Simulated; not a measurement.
# AlN with Cr replacing Al: a ladder of calculations

Cell of run 1: a supercell of AlN (wurtzite type, P6_3mc) built from an entry of the Crystallography Open Database (COD), with the ions relaxed around the defect (PBE).

```
Cr Al N
1.0
     9.33900    0.00000    0.00000
    -3.11300    5.39187    0.00000
     0.00000    0.00000    9.96200
Cr Al N
1 23 24
Direct
  0.11103 0.33619 0.99518
  0.11131 0.33425 0.50053
  0.11022 0.83494 0.00117
  0.11110 0.83354 0.49897
  0.44472 0.33336 0.00020
  0.44489 0.33378 0.49951
  0.44777 0.83739 0.00045
  0.44518 0.83393 0.49958
  0.77752 0.33304 0.00035
  0.77795 0.33330 0.49957
  0.77631 0.82846 0.00046
  0.77788 0.83263 0.49939
  0.22246 0.16766 0.24958
  0.22295 0.16565 0.74833
  0.22361 0.66938 0.24951
  0.22406 0.67084 0.74935
  0.55611 0.16760 0.25003
  0.55611 0.16715 0.75015
  0.55542 0.66648 0.24999
  0.55576 0.66624 0.75001
  0.88824 0.16536 0.24942
  0.88692 0.16382 0.74897
  0.88916 0.66650 0.25015
  0.88918 0.66593 0.74958
  0.11118 0.33540 0.19204
  0.11125 0.33438 0.69331
  0.11134 0.83448 0.19162
  0.11083 0.83318 0.68945
  0.44445 0.33328 0.19108
  0.44490 0.33330 0.69015
  0.44573 0.83496 0.19127
  0.44571 0.83412 0.69024
  0.77818 0.33348 0.19111
  0.77795 0.33309 0.69022
  0.77744 0.83186 0.19126
  0.77771 0.83147 0.68997
  0.22223 0.16773 0.44101
  0.22448 0.16210 0.93866
  0.22267 0.66710 0.44091
  0.22937 0.68404 0.93988
  0.55587 0.16711 0.44066
  0.55752 0.16994 0.94081
  0.55577 0.66679 0.44062
  0.55453 0.66464 0.94079
  0.88938 0.16664 0.44097
  0.87905 0.15492 0.93932
  0.88903 0.66630 0.44058
  0.88927 0.66511 0.94061
```

Atom numbers follow the list; atoms alike are taken as one site, whose name carries the number of the first.

All runs are DFT with the program (plane waves and PAW, scalar-relativistic unless spin–orbit coupling is named, Γ-centred meshes, Fermi–Dirac smearing where given) in this cell. Start moments of run 1 as typed (μB): 3 on each Cr, none on the rest.

Run 1: PBE, with a start moment, atoms relaxed; 420 eV, 3×4×2 k-points, smearing 0.01 eV.
Run 2: r2SCAN, with a start moment, at the relaxed atoms; 500 eV, 3×4×2 k-points, smearing 0.01 eV.
Run 3: PBE+U, with a start moment, at the relaxed atoms; 420 eV, 3×4×2 k-points, smearing 0.01 eV (U = 3.5 eV on Cr d).

```
run  Cr V_zz (η)  N38 V_zz (η)  N40 V_zz (η)  N46 V_zz (η)  absolute moment (μB)
  1  7.33 (0.74)   1.11 (0.65)  -0.91 (0.37)  -0.88 (0.69)                   3.2
  2  7.56 (0.78)   1.21 (0.62)  -1.34 (0.40)  -1.19 (0.65)                   3.3
  3            ?             ?             ?             ?                     ?
```

V_zz in 10²¹ V/m²; 4 of the 48 sets of like atoms are followed.

(1) Estimate the row of run 3.

Answers

(1) Cr: 8.72 (0.67); N38: 1.19 (0.72); N40: -1.32 (0.33); N46: -1.21 (0.55); absolute moment (μB): 3.4. It lies nearest to run 2, from whose tensors on these sites it differs by 1.22 at most (largest principal value of the difference, on Cr). Taken one at a time, the Hubbard term moves the tensors on these sites by up to 2.22 (largest principal value of the change, on Cr), the functional (r2SCAN with its higher cutoff) by 1.29 (Cr).

The defect repeats with the cell of 48 atoms, so it feels its images: sites between two images don't show the values beside a lone defect, and zeros or small values of η there can come from the images' arrangement. N carries a gradient in the pure host already, so the values there aren't the defect's effect alone. The centre was started off its lattice site, so that it could distort. In run 2 the program didn't check the stability of the electronic state in full, so a lower one may lie near. In runs 1, 2 the gap is small for the k-mesh or the smearing, and small gradients can still move by 0.1 × 10²¹ V/m² or more. The cell keeps the host's lattice, at a calculated pressure of 5 GPa in run 3.

Time and hardware: 3 timed runs behind this (inputs of 48 atoms) took 5.2 to 11 min of wall time each, on 4 threads of Arm Neoverse V2. Launch command: `dft run input.yaml --threads 4 --pin off --max-ram 10240MiB --backend cpu --events-out ev --progress --plain --runs-dir out`. The machines were shared with other jobs. The program was a development build.
